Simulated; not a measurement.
Structures of As$_{2}$Pt: which is lowest?

Plane-wave DFT with scalar-relativistic PAW potentials, cutoff 420 eV, Γ-centred meshes chosen by cell and gap, Gaussian smearing with energies taken to zero width. Every cell was relaxed (cell and atoms) in a run of its own, within the symmetry of its start. Functional: PBE.

Relaxed structures (starts from databases or built by putting these elements on another compound's sites):
A. P-3m1, 3 atoms in the computed cell, a = 3.635 Å, c = 4.981 Å; sites (symmetry × multiplicity) Pt -3m. × 1, As 3m. × 2; start: built
B. P4/nmm, 6 atoms in the computed cell, a = 4.076 Å, c = 6.814 Å; sites (symmetry × multiplicity) As -4m2 × 2 + 4mm × 2, Pt 4mm × 2; start: built
C. Pa-3, 12 atoms in the computed cell, a = 6.058 Å; sites (symmetry × multiplicity) As .3. × 8, Pt .-3. × 4; start: database
D. Fm-3m, 3 atoms in the computed cell, a = 6.154 Å; sites (symmetry × multiplicity) As -43m × 8, Pt m-3m × 4; start: built

Question: Rank them by energy. Could pressure change the order?

Answer:
| structure | group | E − E(lowest) (meV/atom) | V (Å³/atom) | gap on mesh (eV) |
| --- | --- | --- | --- | --- |
| C | Pa-3 | 0.0 | 18.53 | 0.12 |
| D | Fm-3m | 280 | 19.42 | 0.00 |
| A | P-3m1 | 325 | 19.00 | 0.00 |
| B | P4/nmm | 511 | 18.87 | 0.00 |

C is lowest, 280 meV/atom under D. The lowest is also the densest of these, so pressure wouldn't bring one of the others in at first order. Other structures may lie lower than all of these, and vibrations aren't counted.

Spin-orbit coupling is left out, which matters for the bands of heavy elements.

Time and hardware: 4 timed runs behind this (PBE cell relaxation; inputs of 3 to 12 atoms) took 20 s to 4.5 min of wall time each, on one thread of Arm Neoverse V1 or Intel Xeon Platinum 8259CL (Skylake/Cascade Lake). Launch command: `dft run input.yaml --threads 1 --pin off --max-ram 2560MiB --backend cpu --events-out ev --progress --plain --runs-dir out`. The hosts were shared with other jobs. The program was a development build.
